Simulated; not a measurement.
Computed bands of a relaxed Bi4Se3 slab cut along (0 0 1).

Miller indices refer to the conventional cell of R-3m (No. 166), a = 4.273 Å, b = 4.273 Å, c = 39.576 Å, α = 90.00°, β = 90.00°, γ = 120.00°.

The slab has 14 planes, was cut to end in Se at the top (+c) and Bi at the bottom, and its atoms stand where a relaxation without spin-orbit coupling left them. Listed are levels within 1.2 eV of the Fermi level, the 22 nearest at most. Weights are Löwdin projections on the datasets' atomic orbitals, as shares of the full norm: they are low for levels that spill into the vacuum or into shells that a dataset lacks. Two planes next to each face count as outer, 4 of 14 in all, so a level spread evenly over the slab has a weight near 0.29.

```xyz
14
Lattice="4.2734 0.0000 0.0000 -2.1367 3.7009 0.0000 0.0000 0.0000 39.0194" Properties=species:S:1:pos:R:3 pbc="T T T"
Bi    0.0000    0.0000    7.4844
Bi    2.1367    1.2336    9.2503
Se    0.0000    2.4673   11.6116
Bi    0.0000    0.0000   13.1388
Se    2.1367    1.2336   14.9593
Bi    0.0000    2.4673   16.7969
Se    0.0000    0.0000   18.3187
Bi    2.1367    1.2336   20.6863
Bi    0.0000    2.4673   22.4453
Se    0.0000    0.0000   24.8099
Bi    2.1367    1.2336   26.3471
Se    0.0000    2.4673   28.1595
Bi    0.0000    0.0000   30.0463
Se    2.1367    1.2336   31.5332
```

These are results of an electronic-structure code, DFT PBE+D3(BJ), scalar-relativistic, plane waves, PAW, not measurements.

Plane waves to 420 eV, a k mesh through Γ of 9×9×1 on the computed 14-atom cell and Gaussian smearing (0.10 eV); no spin polarisation. A dipole correction removes the field between periodic images along c.

Command
```bash
dft run input.yaml --threads 8 --pin off --max-ram 15360MiB --backend cpu --events-out ev --progress --plain --runs-dir out
```

81 s on 8 threads of AMD EPYC 7B13 (Zen 3) (shared host), peak memory 5 GiB

Levels at M (0.500, 0.000), in eV from the Fermi level, with weights (averaged over levels within 1.5 meV, which needn't be degenerate by symmetry):
| level | outer two planes of both faces |
| --- | --- |
| -1.156 | 0.18 |
| -0.842 | 0.20 |
| 0.292 | 0.24 |
| 0.758 | 0.33 |

Levels at Γ (0.000, 0.000), in eV from the Fermi level, with weights (averaged over levels within 1.5 meV, which needn't be degenerate by symmetry):
```tsv
level	levels within 1.5 meV	outer two planes of both faces
-0.868	1	0.09
-0.619	1	0.36
-0.216	1	0.75
-0.005	2	0.19
0.079	2	0.70
0.530	1	0.15
0.620	2	0.14
0.826	2	0.38
0.954	1	0.29
```

Levels at K (0.333, 0.333), in eV from the Fermi level, with weights (averaged over levels within 1.5 meV, which needn't be degenerate by symmetry):
| level | outer two planes of both faces |
| --- | --- |
| -1.192 | 0.07 |
| -1.077 | 0.15 |
| 1.188 | 0.40 |

Bands cross the Fermi level. 2 of the listed levels have a weight of 0.6 or more on the outer planes; the nearest to the Fermi level is at 0.08 eV at Γ. The work function of the top face is 4.96 eV. Spin-orbit coupling is left out, which matters for the bands of heavy elements.
